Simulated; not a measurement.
# PtS2 (P-3m1): notebook, part 2 of 2

Earlier steps stand in the parts before.

## Step 3: Single point, PBE

Contents of input.yaml:

```yaml
crystal:
  lattice:
    - [3.5432, 0.0, 0.0]
    - [-1.7716, 3.0685012107, 0.0]
    - [0.0, 0.0, 5.0388]
  atoms:
    - { symbol: Pt, position: [0.0, 0.0, 0.0] }
    - { symbol: S, position: [0.6666666667, 0.3333333333, 0.773] }
    - { symbol: S, position: [0.3333333333, 0.6666666667, 0.227] }
hamiltonian:
  xc: pbe
  pseudopotentials: { kind: paw }
kpoints:
  mp_grid: { grid: [9, 9, 5] }
scf:
  occupations: { method: gaussian, width: 0.012 }
output:
  forces: true
  stress: true
  eigenvalues: true
```

Potentials or basis: built-in PAW.

Command:

```bash
$ dft run input.yaml --threads 2 --pin off --max-ram 5632MiB --backend cpu --events-out ev --progress --plain --runs-dir out
```

It took 0.69 s on 2 threads of AMD EPYC 9R45 (Zen 5), shared host; peak memory 0.41 GiB.

The run converged. Its results:

| Item | Value |
| --- | --- |
| Free energy | -14328.0577 eV |
| Pressure | 11.6 GPa |
| Largest force | 1.257 eV/Å |
| Band gap on the k mesh | 1.02 eV, indirect (least direct gap 1.07 eV) |

Forces in eV/Å, atoms in the order of the input:
```
Pt   0.000  0.000  0.000
S    0.000  0.000 -1.257
S    0.000  0.000  1.257
```

Stress tensor (GPa, compression positive):
```
12.18  0.00  0.00
 0.00 12.18  0.00
 0.00  0.00 10.42
```

Levels at points of the mesh, in eV from the valence-band top:
| k point | band 11 | band 12 | band 13 | band 14 | band 15 | band 16 | band 17 | band 18 | band 19 |
| --- | --- | --- | --- | --- | --- | --- | --- | --- | --- |
| (0.00, 0.00, 0.00) | -3.99 | -1.79 | -1.15 | -1.15 | -0.13 | 2.46 | 2.46 | 4.77 | 5.76 |

Caveat: odd divisions of the mesh miss points on the zone boundary, where band edges often lie, so the gap on the mesh can be too wide; spin-orbit coupling is left out, which moves the levels of the heavy elements; forces of over 1 eV/Å show positions far from the minimum, so gaps and moduli don't describe the material at rest. A k mesh can miss the band edges.

## Step 4: Single point, PBE

input.yaml, as its differences from that of step 3:

```diff
@@ -15,3 +15,3 @@
 scf:
-  occupations: { method: gaussian, width: 0.012 }
+  occupations: { method: gaussian, width: 0.013 }
 output:
```

Potentials or basis: built-in PAW.

Command:

```bash
$ dft run input.yaml --threads 2 --pin off --max-ram 5632MiB --backend cpu --events-out ev --progress --plain --runs-dir out
```

The log of the run:

```text
Warning: RAYON_NUM_THREADS=2 ignored (pool sized by the plan → 2); use --threads N
Engine: dft, x86_64-unknown-linux-gnu
Pseudopotentials: kind: paw
Pseudopotential: Pt, paw, valence charge 18, recommended cutoff 420 eV (normal), Pt.paw
Pseudopotential: S, paw, valence charge 6, recommended cutoff 420 eV (normal), S.paw
Functional definition: PBE
  parameter kappa = 0.804
  parameter beta = 0.06672455060314922
  exchange = pbe_x(kappa = kappa, mu = beta*pi^2/3)
  correlation = pbe_c(beta = beta)
Crystal: 3 atoms, lattice volume = 54.783 Å³
Basis set: ecut = 420 eV, 1043 PW (Γ), exchange–correlation on 48×48×72 points (8 copies of the dense FFT grid, shifted against one another)
Bands: 19, of which v1, the nominal top of the filled ones, is band 15 counted from 1 (14 counted from 0)
Symmetry: 12 space group operations
Space group: P-3m1 (ITA 164), of the structure as read, at distance tolerance 3.8e-5 Å
k-points: 50 of 405
Non-local potential: Pt, projectors of the file, l = 0: 3, l = 1: 2, l = 2: 2, l = 3: 1
Non-local potential: S, projectors of the file, l = 0: 2, l = 1: 2, l = 2: 2
PAW form: soft (Blöchl's): semilocal exchange-correlation on the pseudo side does not see the compensation charge
PAW one-centre angular grid: Pt, 590 points (default); XC on 64 Gauss nodes
PAW one-centre angular grid: S, 110 points (default); XC on 64 Gauss nodes
Initial density: superposition of atomic densities (neutral atoms: chi_scale 0, normalization atom), corrected by the library's trained network
Initial wavefunctions: pseudopotential atomic-orbital guess
Functional: x = pbe(κ = 0.804, μ = 0.2195149727645171), c = pbe(β = 0.06672455060314922)
[... 9 lines left out ...]
SCF converged after 7 iterations
Free energy (F): -14328.057685 eV
Harris-Foulkes:  -14328.057685 eV  (|F-HF|=1.63e-8)
Internal energy: -14328.057685 eV  (E = F + TS)
E sigma→0 (E₀):  -14328.057685 eV
Fermi energy:    11.480100 eV
--- Per-component energies (eV) ---
  E_band       = -320.280666
  E_kinetic    = 855.116725
  E_local      = -3139.944824  (includes V_loc(G=0)·N_el)
  E_nonlocal   = 255.086438
  E_hartree    = 1243.846143
  E_xc         = -457.840019
  E_vxc        = -480.233391  (∫ρ·V_xc dr)
  E_paw        = -10654.117961  (= ΣΔE_a)
  E_vpaw       = -297.994797  (= ΣTr[D̂ρ^β])
  E_aug_tail   = 0.000189  (compensation charges beyond the density's cutoff)
  E_ewald      = -2430.204375
  E_smearing   = -0.000000  (= −TS)
  E_closure    = -0.000000  (closes the sum)
  Σ components = -14328.057685   (vs F -14328.057685, Δ=0.00e0)
--- Forces (eV/Å), atoms counted from 1 ---
  atom   1  Pt    -0.00000000     0.00000000     0.00000000
  atom   2  S      0.00000000    -0.00000000    -1.25653129
  atom   3  S     -0.00000000     0.00000000     1.25653129
  max |Σ_I F_I| component: 9.25e-18 eV/Å
--- Stress (GPa, compression-positive) ---
       12.180300       0.000000       0.000000
        0.000000      12.180300       0.000000
       -0.000000       0.000000      10.421437
  P = ⅓ Tr σ = 11.5940 GPa (115.940 kbar)
--- Band table (eV; the first three rows and the last of 50) ---
  k-point 0: bands = ["-88.5569", "-42.8296", "-42.8296", "-42.6486", "-4.6098", "-1.3517", "3.9164", "3.9164", "4.0535", "6.9793", "6.9793", "9.1793", "9.8213", "9.8213", "10.8438", "13.4286", "13.4286", "15.7403", "16.7294"]
  k-point 1: bands = ["-88.5569", "-42.8296", "-42.8296", "-42.6486", "-4.5246", "-1.5923", "3.9233", "3.9233", "4.4499", "6.9712", "6.9712", "9.0365", "9.7547", "9.7547", "10.5071", "13.5861", "13.5861", "15.8614", "17.3342"]
  k-point 2: bands = ["-88.5569", "-42.8296", "-42.8296", "-42.6486", "-4.3631", "-1.9753", "3.9346", "3.9346", "5.1756", "6.9587", "6.9587", "8.5932", "9.6521", "9.6521", "10.1129", "13.8547", "13.8547", "16.3016", "18.1745"]
  k-point 49: bands = ["-88.5564", "-42.8463", "-42.8463", "-42.6452", "-2.3083", "-2.3083", "4.4084", "4.4197", "4.4197", "6.5653", "6.5653", "7.3445", "7.5437", "9.1199", "9.1199", "13.0729", "13.0729", "18.0163", "18.9085"]
```

Wall time 0.68 s (2 threads of AMD EPYC 9R45 (Zen 5), shared host); peak memory 0.4 GiB.

What came out:

| Item | Value |
| --- | --- |
| Free energy | -14328.0577 eV |
| Pressure | 11.6 GPa |
| Largest force | 1.257 eV/Å |
| Band gap on the k mesh | 1.02 eV, indirect (least direct gap 1.07 eV) |

Forces on the atoms (eV/Å):
```
Pt   0.000  0.000  0.000
S    0.000  0.000 -1.257
S    0.000  0.000  1.257
```

Caveat: odd divisions of the mesh miss points on the zone boundary, where band edges often lie, so the gap on the mesh can be too wide; spin-orbit coupling is left out, which moves the levels of the heavy elements; forces of over 1 eV/Å show positions far from the minimum, so gaps and moduli don't describe the material at rest.

## Step 5: Summary

```csv
task,level,cell,smearing,gap on the mesh (eV),pressure (GPa),largest force (eV/Å)
relaxation of cell and atoms,BLYP,relaxed,fermi-dirac 0.05 eV,1.69,0.0,-
single point,PBE,as given,gaussian 0.012 eV,1.02,11.6,1.26
single point,PBE,as given,gaussian 0.013 eV,1.02,11.6,1.26
```

Alike in all rows: potentials or basis built-in PAW; no spin polarisation; k mesh 9 × 9 × 5; cutoff (eV) 420.

Caveats: odd divisions of the mesh miss points on the zone boundary, where band edges often lie, so the gap on the mesh can be too wide; spin-orbit coupling is left out, which moves the levels of the heavy elements; forces of over 1 eV/Å show positions far from the minimum, so gaps and moduli don't describe the material at rest (some runs); the volume moved by over 15 % (some runs); the plane-wave basis is chosen anew once the cell has moved, so the energies of steps on either side of that aren't comparable (some runs); the volume moved by +80 % from the deposited cell, more than functionals usually miss (some runs); the PAW data sets come from PBE, with cores solved anew for the run's functional, which leaves a small shift of forces and pressure (some runs).

Total energies depend on the potentials used, so only differences within one code and one set of settings carry meaning.
